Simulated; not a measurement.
Crystal: SnSe.

```
Sn Se
1.0
     0.00000    3.01000    3.01000
     3.01000    0.00000    3.01000
     3.01000    3.01000    0.00000
Sn Se
1 1
Direct
  0.00000 0.00000 0.00000
  0.50000 0.50000 0.50000
```

Measurements of this composition are mostly on another form, of space group No. 62.

Base run:

```yaml
Program: an electronic-structure code
Functional: r2SCAN
Potentials_or_basis: all-electron LAPW, scalar-relativistic
Cutoff: 190 eV
Density_cutoff: 760 eV
Basis_error_allowed: 0.001 eV/atom
k_mesh: 8 × 8 × 8
Occupations: fermi-dirac, width 0.05 eV
Spin: no spin polarisation
```

Its results: band gap on the k mesh 0.46 eV, direct; pressure -0.1 GPa.

Q: The run is repeated on the same cell with these changes: functional from r2SCAN to BLYP. What comes out?

A: Band gap on the k mesh 0.38 eV, direct; pressure 4.8 GPa.

Caveats: spin-orbit coupling is left out, which moves the levels of the heavy elements; the mesh misses the band edges, which the band path finds closer together.

Not every run made on this cell is shown here.

Wall-clock times with 2 atoms in the input: BLYP band structure, 6.9 s on one thread of Intel Xeon Platinum 8488C (Sapphire Rapids); r2SCAN band structure, 10 s on one thread of Arm Neoverse V2. Each time covers all that its run computed. The hosts were shared with other jobs. The program was a development build.
